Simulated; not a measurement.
Write the native input for the program that does the following.

| Item | Value |
| --- | --- |
| Task | elastic constants |
| Functional | PBEsol |
| Potentials or basis | all-electron LAPW, scalar-relativistic |
| Cutoff | 487 eV (chosen from the basis error) |
| Basis error allowed | 0.002 eV/atom |
| k mesh | 5 × 5 × 5 |
| Occupations | fermi-dirac, width 0.05 eV |
| Spin | no spin polarisation |

The system is CuF2.

```
Cu F
1.0
     3.74701    0.00000    0.00000
     0.00000    3.74701    0.00000
     0.00000    0.00000    3.60731
Cu F
1 2
Direct
  0.00000 0.00000 0.00000
  0.00000 0.50000 0.00000
  0.50000 0.00000 0.00000
```

The cell comes from a database or a generator and needn't be the stable form of this composition.

These files were run (other wordings do the same):

input.yaml

```yaml
crystal:
  lattice:
    - [3.747011, 0.0, 0.0]
    - [0.0, 3.747011, 0.0]
    - [0.0, 0.0, 3.607305]
  atoms:
    - { symbol: Cu, position: [0.0, 0.0, 0.0] }
    - { symbol: F, position: [0.0, 0.5, 0.0] }
    - { symbol: F, position: [0.5, 0.0, 0.0] }
kpoints:
  mp_grid: { grid: [5, 5, 5] }
scf:
  occupations: { method: fermi_dirac, width: 0.05 }
hamiltonian:
  xc: pbesol
  pseudopotentials: { kind: all_electron, lapw: { basis_error: 0.002 } }
output:
  forces: true
  stress: true
elastic:
  mode: relaxed_ion
  stencil: two_point
```

Potentials or basis: all-electron LAPW, scalar-relativistic.

Run with:

```sh
$ dft run input.yaml --threads 2 --pin off --max-ram 8192MiB --backend cpu --events-out ev --progress --plain --runs-dir out
```

Results of the run:

* Pressure: -3.1 GPa
* Band gap on the k mesh: none (metal or under the smearing width)
* Voigt bulk modulus: 63 GPa

Caveat: the k mesh is thin for a metal, which can move the energy by tens of meV per atom; a metal's response needs a denser mesh; the cell is more than 3 GPa from zero pressure, which shifts response properties; elastic constants of metals need much finer meshes, so these are rough; an odd number of electrons without spin polarisation forces a metal; a magnetic or distorted state may lie lower; the run has no spin polarisation; semilocal functionals often make such compounds metallic where correlation or magnetic order opens a gap, which also shifts bond lengths.

Wall time 82 s on 2 threads of Arm Neoverse V2, on a shared host, peak memory 0.48 GiB.
